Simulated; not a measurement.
## CrCl3: experiment and calculation

**Measured values to compare with.**

From “Magnetic Behavior and Spin-Lattice Coupling in Cleavable, van der Waals Layered CrCl3 Crystals”, 2017, arxiv:1706.01796, for a bulk crystal of CrCl3 at 225 K: lattice constant a 5.942 Å; lattice constant c 17.333 Å.

The runs below are set against these values where they give the same quantity.

These are results of an electronic-structure code, DFT PBEsol, scalar-relativistic, plane waves, PAW, not measurements.

Settings: cutoff 420 eV, Γ-centred mesh 6×6×6 on the computed 8-atom cell, Gaussian smearing of 0.02 eV; collinear spin from starting moments 2.87 2.87 0 0 0 0 0 0 μB.

Relaxed structure, symmetry kept:

```cif
data_structure
_symmetry_space_group_name_H-M 'R-3:H'
_symmetry_Int_Tables_number 148
_cell_length_a 5.9343
_cell_length_b 5.9343
_cell_length_c 18.4087
_cell_angle_alpha 90.000
_cell_angle_beta 90.000
_cell_angle_gamma 120.000
_cell_volume 561.42
loop_
_atom_site_label
_atom_site_type_symbol
_atom_site_symmetry_multiplicity
_atom_site_Wyckoff_symbol
_atom_site_fract_x
_atom_site_fract_y
_atom_site_fract_z
_atom_site_occupancy
Cr1 Cr 6 c 0.33333 0.66667 0.33330 1
Cl1 Cl 18 f 0.31012 0.97692 0.26169 1
```

```
Space group                                                                                                                                                                                                                         : R-3 (No. 148)
Volume per atom                                                                                                                                                                                                                     : 23.39 Å³
Formation energy from the elements' standard states (uncorrected)                                                                                                                                                                   : -1.180 eV/atom
Kohn–Sham band gap                                                                                                                                                                                                                  : 1.65 eV, indirect from L to (0.094, 0.385, -0.417) (the valley at (-0.440, 0.000, -0.560) lies within 0.03 eV, so the order isn't resolved)
Löwdin character of the top 1 eV of the valence band                                                                                                                                                                                : Cr 3d 71 %, Cl 3p 27 %
Löwdin character of the lowest 1 eV of the conduction band                                                                                                                                                                          : Cr 3d 75 %, Cl 3p 21 % (semilocal functionals without a Hubbard U place empty 3d levels too low)
Electron masses at the edge by Cartesian direction of the computed cell, whose vectors are (2.967, 1.713, 6.136), (-2.967, 1.713, 6.136), (0.000, -3.426, 6.136) Å (m_e; degenerate bands sorted by energy; no spin-orbit coupling) : x: 5.4; y: 3.0; z: 2.4
Hole masses at the edge by Cartesian direction of the computed cell, whose vectors are (2.967, 1.713, 6.136), (-2.967, 1.713, 6.136), (0.000, -3.426, 6.136) Å (m_e; degenerate bands sorted by energy; no spin-orbit coupling)     : x: 1.8; y: 3.2; z: 7.0
Bader charges (e)                                                                                                                                                                                                                   : Cr (2 in the cell) 1.48, Cl (6 in the cell) -0.49
Total moment                                                                                                                                                                                                                        : 6.00 μB per cell
Site moments (μB; atoms counted from 1 over the whole cell)                                                                                                                                                                         : Cr (atom 1) 2.61, Cr (atom 2) 2.61
```

Each cell of CrCl3 holds layers, and where no dispersion correction was added their binding is poorly described.

Only this magnetic start was tried.

Against the measured lattice constant a of CrCl3, 5.942 Å (225 K; quoted in the paper above), the calculated 5.934 Å is off by -0.1 %. A measured lattice constant c of CrCl3 is 17.333 Å (225 K; quoted in the paper above); the calculated 18.409 Å misses it by +6.2 %. So large a difference can come from the functional (as between layers that it hardly binds), but also from another choice of axes, another phase or a misread value. The calculation is for 0 K without zero-point motion. The calculated magnetic order may not be the real one, and cell, gap and energy hang on it, so these differences aren't the functional's alone.

Cost: 8 runs of about 28 core-minutes in all, on AMD EPYC 7R43 (Zen 3) (shared hosts).